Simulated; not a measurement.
IrO2:

```
Ir O
1.0
     4.90337    0.00000    0.00000
     0.00000    4.90337    0.00000
     0.00000    0.00000    4.90337
Ir O
4 8
Cartesian
  0.0000 0.0000 0.0000
  0.0000 2.4517 2.4517
  2.4517 0.0000 2.4517
  2.4517 2.4517 0.0000
  1.7155 1.7155 1.7155
  3.1879 4.1672 0.7362
  0.7362 3.1879 4.1672
  4.1672 0.7362 3.1879
  3.1879 3.1879 3.1879
  1.7155 0.7362 4.1672
  4.1672 1.7155 0.7362
  0.7362 4.1672 1.7155
```

Measurements of this composition are mostly on another form, of space group No. 136.

Base run:

| Quantity | Value |
| --- | --- |
| Program | unnamed code |
| Functional | PBEsol |
| Potentials or basis | built-in PAW |
| Cutoff | 420 eV (not typed: the program's choice for these potentials) |
| k mesh | 6 × 6 × 6 |
| Occupations | fermi-dirac, width 0.05 eV |
| Spin | no spin polarisation |

Its results: band gap on the k mesh none (metal or under the smearing width); pressure -8.0 GPa; largest force 0.083 eV/Å.

Task: The run is repeated on the same cell with these changes: functional from PBEsol to PBE; occupations from fermi-dirac, width 0.05 eV to gaussian, width 0.015 eV. What comes out?

Result: Band gap on the k mesh none (metal or under the smearing width); pressure 2.8 GPa; largest force 0.028 eV/Å.

Caveats: spin-orbit coupling is left out, which moves the levels of the heavy elements (some runs); the PAW data sets come from PBE, with cores solved anew for the run's functional, which leaves a small shift of forces and pressure (some runs).

Wall time of the runs with 12 atoms in the input: PBE single point, 4 s on 4 threads of Arm Neoverse V1; PBEsol band structure, 9.2 s on 4 threads of Arm Neoverse V2. Launch command: `dft run input.yaml --threads 4 --pin off --max-ram 11264MiB --backend cpu --events-out ev --progress --plain --runs-dir out`. This isn't a like-for-like benchmark. The hosts were shared, and the program was a development build.
